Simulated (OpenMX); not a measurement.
Crystal: CrSBr.

```
Br Cr S
1.0
     3.54046    0.00000    0.00000
     0.00000    4.75547    0.00000
     0.00000    0.00000    8.39404
Br Cr S
2 2 2
Direct
  0.50000 0.50000 0.33404
  0.00000 0.00000 0.66596
  0.00000 0.50000 0.12126
  0.50000 0.00000 0.87874
  0.00000 0.00000 0.07050
  0.50000 0.50000 0.92950
```

The cell is a database's computed one.

| Item | Value |
| --- | --- |
| Program | OpenMX 3.8.5 |
| Task | single point |
| Functional | PBE |
| Potentials or basis | OpenMX 2013 PBE set, Br7.0-s3p2d2, Cr6.0-s3p2d2, S7.0-s2p2d1f1, grid cutoff 400 Ry |
| k mesh | 9 × 7 × 3 |
| Occupations | fermi-dirac, width 0.05 eV |
| Spin | collinear spin, ferromagnetic start |
| Starting moments | [0.0, 0.0, 3.0, 3.0, 0.0, 0.0] μB |

On this cell: pressure 1.2 GPa; largest force 0.194 eV/Å; net moment 6.00 μB per cell; site moments Br -0.01; Cr +3.25; S -0.24 μB; band gap on the k mesh 0.32 eV, direct.

The same run follows on a disturbed copy (atoms moved at random, drawn with an rms of 0.05 Å):

```
CELL_PARAMETERS angstrom
3.54046 0.00000 0.00000
0.00000 4.75547 0.00000
0.00000 0.00000 8.39404
ATOMIC_POSITIONS crystal
Br 0.50820 0.50590 0.33867
Br 0.00388 0.99245 0.66283
Cr 0.99330 0.49263 0.12953
Cr 0.48128 0.98669 0.87559
S 0.99006 0.98947 0.07144
S 0.50438 0.49998 0.93169
```

Question: What does the disturbed cell give?

Answer: The energy moves by +10.3 meV/atom; pressure 0.7 GPa; largest force 0.806 eV/Å; net moment 6.00 μB per cell; site moments Br -0.01; Cr +3.27, +3.26; S -0.26, -0.25 μB; band gap on the k mesh 0.28 eV, indirect (least direct gap 0.28 eV).

Forces in eV/Å, atoms in the order of the input:
```
Br  -0.255 -0.080  0.363
Br  -0.302 -0.011 -0.182
Cr   0.407  0.035 -0.695
Cr   0.474  0.347  0.434
S   -0.059  0.252 -0.148
S   -0.264 -0.560  0.217
```

Caveats: an odd mesh through Γ misses points on the zone boundary, where band edges often lie; the basis of atomic orbitals isn't converged, which shifts pressures, moduli and gaps; only a ferromagnetic start was run, and an antiferromagnetic order may lie lower in energy.

Cost: of two timed runs behind this (PBE single point; inputs of 6 atoms), the shorter took 7.3 min of wall time and the longer 8 min, on one thread of Arm Neoverse V2. Launch command: `openmx CrSBr.dat -nt 1 > CrSBr.std`. The hosts were shared with other jobs.
